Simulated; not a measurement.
A run of the program:

input

```
crystal:
  lattice:
    - [4.1681106533, 0.0, 0.0]
    - [-2.0840553266, 3.6096897115, 0.0]
    - [0.0, 0.0, 6.83999007]
  atoms:
    - { symbol: In, position: [0.3333333333, 0.6666666667, 0.00019625] }
    - { symbol: In, position: [0.6666666667, 0.3333333333, 0.50019625] }
    - { symbol: P, position: [0.3333333333, 0.6666666667, 0.37480475] }
    - { symbol: P, position: [0.6666666667, 0.3333333333, 0.87480475] }
hamiltonian:
  xc: hse06
  pseudopotentials: { kind: paw }
kpoints:
  mp_grid: { grid: [6, 6, 4] }
  band_path:
    path:
      - [[0.0, 0.0, 0.0], [0.5, 0.0, 0.0], [0.3333333333, 0.3333333333, 0.0], [0.0, 0.0, 0.0], [0.0, 0.0, 0.5], [0.5, 0.0, 0.5], [0.3333333333, 0.3333333333, 0.5], [0.0, 0.0, 0.5]]
      - [[0.5, 0.0, 0.5], [0.5, 0.0, 0.0]]
      - [[0.3333333333, 0.3333333333, 0.0], [0.3333333333, 0.3333333333, 0.5]]
    npoints: 4
scf:
  occupations: { method: fermi_dirac, width: 0.05 }
  n_extra_bands: 10
output:
  forces: true
  stress: true
  eigenvalues: true
  fatbands: false
```

Hardware: 1 × NVIDIA H100 80GB HBM3 with 2 threads of AMD EPYC 7R13 Processor (Zen 3) (shared host).

Task: How long does it take, and how much memory?

Result: Wall time 91 s on 1 × NVIDIA H100 80GB HBM3 with 2 threads of AMD EPYC 7R13 Processor (Zen 3), with other jobs on the host, peak memory 3.2 GiB. Counts: scf iterations 15, plane waves 1985, k points 21, bands 28.
